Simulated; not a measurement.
# In2Ni3S2 under changes of volume

One of the cells (16.079 Å³/atom); the others are scaled copies at fixed shape and fractional positions:

```
In Ni S
1.0
     2.68884    1.55240    4.49403
    -2.68884    1.55240    4.49403
     0.00000   -3.10481    4.49403
In Ni S
2 3 2
Direct
  0.00000 0.00000 0.00000
  0.50000 0.50000 0.50000
  0.00000 0.00000 0.50000
  0.00000 0.50000 0.00000
  0.50000 0.00000 0.00000
  0.27692 0.27692 0.27692
  0.72308 0.72308 0.72308
```

The cell is a database's computed one.

| Quantity | Value |
| --- | --- |
| Program | unnamed code |
| Functional | PBEsol |
| Potentials or basis | built-in PAW |
| Cutoff | 420 eV (not typed: the program's choice for these potentials) |
| k mesh | 6 × 6 × 6 |
| Occupations | fermi-dirac, width 0.05 eV |
| Spin | collinear spin, ferromagnetic start |
| Starting moments | [0.0, 0.0, 1.0, 1.0, 1.0, 0.0, 0.0] μB |

```tsv
volume (Å³/atom)	energy over the lowest point (meV/atom)	pressure (GPa)	largest force (eV/Å)
15.114	10.24	5.5	0.955
15.436	2.34	2.6	0.618
15.757	0.00	-0.1	0.307
16.079	?	?	?
16.401	9.48	-4.4	0.247
16.722	20.24	-6.2	0.493
17.044	34.40	-7.8	0.722
```

Problem. What does the run at 16.079 Å³/atom give?

Solution. Energy over the lowest point 2.57 meV/atom; pressure -2.4 GPa; largest force 0.019 eV/Å.

Worked out: A Birch-Murnaghan fit of order 3 (a polynomial in V^(-2/3)) to the other rows has its minimum at 15.74 Å³/atom with B0 = V·E''(V) = 120 GPa and B' = 5.0 at fixed shape and positions, which overstates the stiffness. It gives 2.57 meV/atom at 16.079 Å³/atom, against the run's 2.57, and -dE/dV = -2.4 GPa, against -2.4.

Energies are extrapolated to zero smearing.

Caveats: the PAW data sets come from PBE, with cores solved anew for the run's functional, which leaves a small shift of forces and pressure; the starting moments weren't kept.

Time and hardware: 7 timed runs behind this (PBEsol single point; inputs of 7 atoms) took 10 to 13 s of wall time each (median 11 s), on 4 threads of Arm Neoverse V2. Launch command: `dft run input.yaml --threads 4 --pin off --max-ram 11264MiB --backend cpu --events-out ev --progress --plain --runs-dir out`. The hosts were shared with other jobs. The program was a development build.
